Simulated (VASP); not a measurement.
## VASP 6.6.1 run: ZnCl2

INCAR

```
NBANDS = 20
GGA = PE
ISMEAR = 1
EDIFF = 1E-7
SIGMA = 0.4
LREAL = .FALSE.
NSW = 0
LASPH = .TRUE.
IBRION = -1
LCHARG = .FALSE.
ISIF = 2
NELM = 90
LWAVE = .FALSE.
PREC = Accurate
ENCUT = 520
```

KPOINTS

```
KPOINTS created by Atomic Simulation Environment
0
Gamma
8 8 8
0 0 0
```

POSCAR

```
Zn Cl
 1.0000000000000000
     1.7368721530651425    1.0027836051201255    5.8722851096999999
    -1.7368721530651425    1.0027836051201255    5.8722851096999999
     0.0000000000000000   -2.0055672102402498    5.8722851096999999
 Zn  Cl
   1   2
Cartesian
  0.0000000000000000 -0.0000000000000000  0.0000000000000000
 -0.0000000000000000  0.0000000000000003  4.4853086439910266
  0.0000000000000001  0.0000000000000012 13.1315466851089759
```

The recommended PBE PAW datasets give the neutral cell 26 valence electrons.

Command

```
mpirun -np 1 vasp_std
```

OSZICAR

```
N       E                     dE             d eps       ncg     rms          rms(c)
DAV:   1     0.196821427168E+03    0.19682E+03   -0.12801E+04  2616   0.144E+03
DAV:   2     0.114156877171E+02   -0.18541E+03   -0.17559E+03  2836   0.316E+02
DAV:   3    -0.797952534264E+01   -0.19395E+02   -0.19280E+02  3072   0.103E+02
DAV:   4    -0.837631451225E+01   -0.39679E+00   -0.39618E+00  3164   0.154E+01
DAV:   5    -0.838267945921E+01   -0.63649E-02   -0.63642E-02  3112   0.198E+00    0.806E+00
DAV:   6    -0.792985798617E+01    0.45282E+00   -0.71767E-01  3320   0.332E+01    0.594E+00
DAV:   7    -0.790448891150E+01    0.25369E-01   -0.47118E-01  3140   0.510E+00    0.241E+00
DAV:   8    -0.790302483329E+01    0.14641E-02   -0.62544E-02  3424   0.419E+00    0.451E-01
DAV:   9    -0.790227612560E+01    0.74871E-03   -0.11923E-02  3240   0.325E+00    0.169E-01
DAV:  10    -0.790228855154E+01   -0.12426E-04   -0.16802E-03  3708   0.703E-01    0.440E-02
DAV:  11    -0.790233271834E+01   -0.44167E-04   -0.27825E-04  3188   0.435E-01    0.319E-02
DAV:  12    -0.790233846891E+01   -0.57506E-05   -0.20120E-04  3444   0.319E-01    0.189E-02
DAV:  13    -0.790233828890E+01    0.18002E-06   -0.15297E-05  3344   0.730E-02    0.686E-03
DAV:  14    -0.790233858327E+01   -0.29438E-06   -0.39432E-06  3000   0.183E-02    0.473E-03
DAV:  15    -0.790233849550E+01    0.87775E-07   -0.32148E-07  2968   0.613E-03
   1 F= -.79023385E+01 E0= -.79166308E+01  d E =0.428768E-01
```

From OUTCAR

```
k-points           NKPTS =     65   k-points in BZ     NKDIM =     65   number of bands    NBANDS=     20

   NELECT =      26.0000    total number of electrons

   dimension x,y,z NGX =    48 NGY =   48 NGZ =   48
   dimension x,y,z NGXF=    96 NGYF=   96 NGZF=   96

  energy-cutoff  :      520.00
  volume of cell :       61.37
      direct lattice vectors                 reciprocal lattice vectors
     1.736872153  1.002783605  5.872285110     0.287873808  0.166204020  0.056763820
    -1.736872153  1.002783605  5.872285110    -0.287873808  0.166204020  0.056763820
     0.000000000 -2.005567210  5.872285110     0.000000000 -0.332408041  0.056763820

 k-points in reciprocal lattice and weights: KPOINTS created by Atomic Simulation Env
   0.00000000  0.00000000  0.00000000       0.002
   0.12500000  0.00000000  0.00000000       0.012
   0.25000000  0.00000000  0.00000000       0.012
   0.37500000  0.00000000 -0.00000000       0.012
   0.50000000  0.00000000  0.00000000       0.006
   0.12500000  0.12500000  0.00000000       0.012
   0.25000000  0.12500000  0.00000000       0.023
   0.37500000  0.12500000  0.00000000       0.023
   ...

 E-fermi :   0.8561

 k-point     1 :       0.0000    0.0000    0.0000
  band No.  band energies     occupation
      1     -13.9146      2.00000
      2     -12.8938      2.00000
      3      -4.6136      2.00000
      4      -4.4428      2.00000
      5      -4.4428      2.00000
      6      -3.9664      2.00000
      7      -3.9664      2.00000
      8      -2.9298      2.00000
      9       0.2427      2.05229
     10       0.2427      2.05229
     11       0.2720      2.05877
     12       0.6453      1.76901
     13       0.6453      1.76901
     14       5.1129     -0.00000
     15       7.3661     -0.00000
     16      10.0699      0.00000
     17      10.0699      0.00000
     18      12.0132      0.00000
     19      12.9937      0.00000
     20      13.0024      0.00000

 k-point     2 :       0.1250    0.0000    0.0000
  band No.  band energies     occupation
      1     -13.7962      2.00000
      2     -12.8513      2.00000
      3      -4.5172      2.00000
      4      -4.4321      2.00000
      5      -4.4150      2.00000
      6      -3.9931      2.00000
      7      -3.9747      2.00000
      8      -2.9247      2.00000
      9      -0.4472      2.00004
     10       0.0457      2.01469
     11       0.0848      2.02003
     12       0.3411      2.06981
     13       0.6145      1.84351
     14       5.7190     -0.00000
     15       8.0256     -0.00000
     16       9.2952      0.00000
     17      10.3821      0.00000
     18      12.0847      0.00000
     19      12.5483      0.00000
     20      13.1078      0.00000

 k-point     3 :       0.2500    0.0000    0.0000
  band No.  band energies     occupation
      1     -13.4802      2.00000
      2     -12.7549      2.00000
      3      -4.4547      2.00000
      4      -4.3667      2.00000
      5      -4.2232      2.00000
      6      -4.1047      2.00000
      7      -3.9653      2.00000
      8      -2.9498      2.00000
      9      -1.5602      2.00000
     10      -0.8695      2.00000
     11      -0.3867      2.00010
     12       0.2648      2.05723
     13       0.5243      1.99436
     14       6.2892     -0.00000
     15       8.3389     -0.00000
     16       9.8345      0.00000
     17      10.9148      0.00000
     18      11.1010      0.00000
     19      11.8123      0.00000
     20      12.9166      0.00000

 ...

  Total        1.8854694      1.8854694      1.2400797      0.0000000      0.0000000      0.0000000
  in kB       49.2262348     49.2262348     32.3762641      0.0000000      0.0000000      0.0000000
  external PRESSURE =      43.6095779 kB  Pullay stress =       0.0000000 kB

 POSITION                                       TOTAL-FORCE (eV/Angst)
 -----------------------------------------------------------------------------------
      0.00000      0.00000      0.00000         0.000000     -0.000000     -0.000000
      0.00000      0.00000      4.48531        -0.000000     -0.000000     -0.162014
      0.00000      0.00000     13.13155        -0.000000      0.000000      0.162014
 -----------------------------------------------------------------------------------
    total drift:                                0.000000      0.000000     -0.000000

  FREE ENERGIE OF THE ION-ELECTRON SYSTEM (eV)
  ---------------------------------------------------
  free  energy   TOTEN  =        -7.9023384955 eV

  energy  without entropy=       -7.9452153342  energy(sigma->0) =       -7.91663078
```

It converged. Results: gap between bands v and c on the k mesh 4.37 eV; least direct gap on the k mesh 4.47 eV; pressure 4.4 GPa; largest force 0.16 eV/Å. Band v is the last that the valence electrons fill when counted band by band, and c is the next.

One setting is odd (smearing far too wide), but here it hardly changes the result.

On sound settings PBE gives a gap of 4.36 eV on its mesh and a pressure of 4.5 GPa for the intended cell. This run's energy (σ→0) differs from it by 2 meV an atom.

The run took about 4.2 min on one core of a shared host (Intel Xeon Platinum 8488C) and held 0.34 GiB at most.
